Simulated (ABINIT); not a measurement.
Here is an ABINIT 10.8.3 (patched build) calculation.

The input run.abi:

```
# Pseudopotentials
pp_dirpath "./"
pseudos "In.GGA_PBE-JTH.xml, Se.GGA_PBE-JTH.xml, Ta.GGA_PBE-JTH.xml"

# Structure
acell 3*1.0 Angstrom
rprim
     3.4409792069     0.0000000000     0.0000000000
    -1.7204896035     2.9799754070     0.0000000000
     0.0000000000     0.0000000000    24.3478959800
ntypat 3
znucl 49 34 73
natom 5
typat 1 2 3 2 1
xred
     0.3333333300     0.6666666600     0.3080348300
     0.3333333300     0.6666666600     0.4320148478
     0.6666666700     0.3333333400     0.5000000000
     0.3333333300     0.6666666600     0.5679851522
     0.3333333300     0.6666666600     0.6919651700
chkprim 0
chksymtnons 0
tolsym 1.0e-6

# Plane-wave basis
ecut 598.650497 eV
pawecutdg 44.0
pawxcdev 0
pawovlp -1

# k points
kptopt 1
ngkpt 9 9 1
nshiftk 1
shiftk 0.0 0.0 0.0

# Exchange and correlation
ixc 11
vdw_xc 7

# Bands and occupations
nband 31
occopt 3
tsmear 0.05 eV

# SCF cycle
nstep 120
tolvrs 1.0e-9
iprcel 45

# Output
iomode 3
prtwf 0
prtden 0
prteig 0
prtebands 0
enunit 1
prtvol 2

# Relaxation
ionmov 2
ntime 60
tolmxf 0.0002
```

Potentials or basis: JTH PAW PBE v2.0.

The run is started by

```bash
$ mpirun --bind-to none -np 4 abinit run.abi > log 2>&1
```

Question: Predict the energy gained by relaxing.

Answer: 11.8 meV/atom.

Question: Predict the band gap on the k mesh.

Answer: None (metal or under the smearing width).

The path:
```tsv
step	energy change (eV)	largest force (eV/Å)	pressure (GPa)
1	0.0000	0.4260	-1.12
2	-0.0052	0.3536	-1.18
3	-0.0240	0.2352	-1.61
4	-0.0259	0.2309	-1.63
5	-0.0340	0.4677	-1.67
6	-0.0406	0.3352	-1.55
7	-0.0535	0.0985	-1.09
8	-0.0586	0.0699	-0.87
9	-0.0590	0.0273	-0.79
10	-0.0592	0.0009	-0.86
```

Spin-orbit coupling is left out, which matters for the levels of Ta.

Cost: the PBE+D3(BJ) relaxation behind this (5 atoms in its input) took 26 min (wall time) on 4 MPI ranks of Arm Neoverse V2. The host was shared with other jobs.
